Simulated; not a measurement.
NiO:

```
Ni O
1.0
     0.00000    2.08590    2.08590
     2.08590    0.00000    2.08590
     2.08590    2.08590    0.00000
Ni O
1 1
Direct
  0.00000 0.00000 0.00000
  0.50000 0.50000 0.50000
```

Base run:

* Program: an electronic-structure code
* Functional: LDA
* Potentials or basis: all-electron LAPW, scalar-relativistic
* Cutoff: 378 eV
* Density cutoff: 1513 eV
* Basis error allowed: 0.001 eV/atom
* k mesh: 11 × 11 × 11
* Occupations: fermi-dirac, width 0.05 eV
* Spin: collinear spin, ferromagnetic start
* Starting moments: [1.0, 0.0] μB

Its results: pressure -19.8 GPa; net moment -0.30 μB per cell; site moments Ni -0.26; O -0.04 μB.

Problem. After a change of settings the same cell gave: pressure -6.8 GPa; net moment 1.48 μB per cell; site moments Ni +1.24; O +0.23 μB. Which change was it?
A. functional from LDA to PBEsol; potentials or basis from all-electron LAPW, scalar-relativistic to all-electron LAPW, non-relativistic
B. functional from LDA to PBE
C. functional from LDA to PBEsol
D. functional from LDA to r2SCAN

Solution. C.

PBEsol binds less tightly than LDA, so the same cell stands under more pressure.

Caveats: a cell with one magnetic atom can't hold antiferromagnetic order, which such compounds often take (some runs).

Not every run made on this cell is shown here.

Wall-clock times with 2 atoms in the input: PBEsol band structure (4 runs), 12 to 17 s each; PBE band structure, 16 s; r2SCAN band structure, 30 s; LDA band structure, 56 s. They ran on 2 threads of Arm Neoverse V2 or Intel Xeon Platinum 8488C (Sapphire Rapids). This isn't a like-for-like benchmark. The hosts were shared, so the times are rough. The program was a development build.
